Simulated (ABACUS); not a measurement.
Ge2Mo:

```
Mo Ge
1.0
    -1.66010    1.66010    4.09319
     1.66010   -1.66010    4.09319
     1.66010    1.66010   -4.09319
Mo Ge
1 2
Direct
  0.00000 0.00000 0.00000
  0.33833 0.33833 0.00000
  0.66167 0.66167 0.00000
```

The cell comes from a database or a generator and needn't be the stable form of this composition.

```yaml
Program: ABACUS 3.10.1
Task: single point
Functional: PBE
Potentials_or_basis: PseudoDojo NC SR 0.4.1 PBE standard
Cutoff: 1102 eV
Density_cutoff: 4408 eV
Basis: plane waves
k_mesh: 11 × 11 × 11
Occupations: fermi-dirac, width 0.05 eV
Spin: no spin polarisation
```

On this cell: pressure 4.2 GPa; largest force 0.112 eV/Å; band gap on the k mesh none (metal or under the smearing width).

The same run follows on a disturbed copy (atoms moved at random, drawn with an rms of 0.05 Å):

```
Mo Ge
1.0
    -1.66010    1.66010    4.09319
     1.66010   -1.66010    4.09319
     1.66010    1.66010   -4.09319
Mo Ge
1 2
Direct
  0.01634 0.99462 0.00767
  0.33169 0.32600 0.98236
  0.66364 0.66549 0.00999
```

Problem. What changes?

Solution. The energy (extrapolated to zero smearing) moves by +8.8 meV/atom; pressure 4.7 GPa; largest force 0.491 eV/Å; band gap on the k mesh none (metal or under the smearing width).

Forces on the atoms (eV/Å):
```
Mo   0.129 -0.390 -0.213
Ge   0.222  0.335 -0.126
Ge  -0.351  0.054  0.339
```

Stress tensor (GPa, compression positive):
```
 3.90  0.02 -0.20
 0.02  3.86  0.07
-0.20  0.07  6.32
```

Run times: of two timed runs behind this (PBE single point; inputs of 3 atoms), the shorter needed 75 s of wall time and the longer 7.5 min, on 4 MPI ranks of AMD EPYC 7R43 (Zen 3). Launch command: `OMP_NUM_THREADS=1 mpirun -np 4 abacus > log`. The hosts were shared with other jobs.
